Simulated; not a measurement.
# MgSe: the cost of one run

Program: an electronic-structure code. Level of theory: DFT PBE, scalar-relativistic. These are calculated values, not measurements.

**1. The structure to begin with**

Symmetry: P6_3mc, No. 186, hexagonal system. Conventional cell: a = 4.221 Å, b = 4.221 Å, c = 6.817 Å, α = 90.00°, β = 90.00°, γ = 120.00°. Mg (site symmetry 3m) is surrounded by 4 Se at 2.57 to 2.58 Å. Around Se (site symmetry 3m) lie 4 Mg at 2.57 to 2.58 Å.

Coordinates:

```cif
data_structure
_symmetry_space_group_name_H-M 'P6_3mc'
_symmetry_Int_Tables_number 186
_cell_length_a 4.2215
_cell_length_b 4.2215
_cell_length_c 6.8167
_cell_angle_alpha 90.000
_cell_angle_beta 90.000
_cell_angle_gamma 120.000
_cell_volume 105.20
loop_
_atom_site_label
_atom_site_type_symbol
_atom_site_symmetry_multiplicity
_atom_site_Wyckoff_symbol
_atom_site_fract_x
_atom_site_fract_y
_atom_site_fract_z
_atom_site_occupancy
Mg1 Mg 2 b 0.66667 0.33333 0.49831 1
Se1 Se 2 b 0.66667 0.33333 0.87669 1
```

The file gives the conventional cell by its symmetry; the runs use the cell typed in the input.

Atoms are numbered in the order of the input: Mg1, Mg2, Se3, Se4.

**2. Volume × 0.96, LAPW**

Input file input.yaml:

```yaml
crystal:
  lattice:
    - [4.1644133652, 0.0, 0.0]
    - [-2.0822066826, 3.6064877661, 0.0]
    - [0.0, 0.0, 6.7245887279]
  atoms:
    - { symbol: Mg, position: [0.6666666667, 0.3333333333, 0.49831224] }
    - { symbol: Mg, position: [0.3333333333, 0.6666666667, 0.99831224] }
    - { symbol: Se, position: [0.6666666667, 0.3333333333, 0.87668776] }
    - { symbol: Se, position: [0.3333333333, 0.6666666667, 0.37668776] }
kpoints:
  mp_grid: { grid: [7, 7, 4] }
  band_path:
    path:
      - [0.0, 0.0, 0.0]
      - [0.5, 0.0, 0.0]
      - [0.3333333333, 0.3333333333, 0.0]
      - [0.0, 0.0, 0.0]
      - [0.0, 0.0, 0.5]
      - [0.5, 0.0, 0.5]
      - [0.3333333333, 0.3333333333, 0.5]
      - [0.0, 0.0, 0.5]
      - [0.5, 0.0, 0.5]
    npoints: 5
scf:
  occupations: { method: fermi_dirac, width: 0.01 }
hamiltonian:
  xc: pbe
  pseudopotentials: { kind: all_electron, lapw: { basis_error: 0.0005 } }
output:
  forces: true
  stress: true
  eigenvalues: true
```

Started as:

```
> dft run input.yaml --threads 1 --pin off --max-ram 6144MiB --backend cpu --events-out ev --progress --plain --runs-dir out
```

**Question.** How long does this run take on 1 thread of Intel Xeon Platinum 8488C (Sapphire Rapids), shared host, and how much memory does it need?

About 37 s, with a peak of 0.41 GiB.
